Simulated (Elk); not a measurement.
## TlBiTe2 in Elk: the effect of functional

TlBiTe2:

```
Bi Tl Te
1.0
     2.26333    1.30673    7.70588
    -2.26333    1.30673    7.70588
     0.00000   -2.61347    7.70588
Bi Tl Te
1 1 2
Direct
  0.50000 0.50000 0.50000
  0.00000 0.00000 0.00000
  0.25000 0.25000 0.25000
  0.75000 0.75000 0.75000
```

Alike in all runs:

```yaml
Program: Elk 11.2.3 (patched build)
Task: band structure
Potentials_or_basis: APW+lo
rgkmax: 8
k_mesh: 7 × 7 × 7
Occupations: fermi-dirac, width 0.05 eV
Spin: no spin polarisation
```

| functional | gap on the mesh (eV) |
| --- | --- |
| PBEsol | 0.27 |
| LDA | 0.27 |
| TB-mBJ | ? |

Task: What does the run with functional TB-mBJ give?

Result: gap on the mesh 0.54 eV.

Caveats: spin-orbit coupling is left out, which as a rule narrows the gap of such compounds by several tenths of an eV; some core charge leaks from the spheres; this is a model potential without an energy functional, so only levels have meaning (some runs).

Wall times with 4 atoms in the input: PBEsol band structure, 99 s; LDA band structure, 1.7 min; TB-mBJ band structure, 22 min. They ran on 4 threads of Arm Neoverse V1. Launch command: `OMP_NUM_THREADS=4 elk`. This isn't a like-for-like benchmark. The hosts were shared with other jobs, which can slow a run.
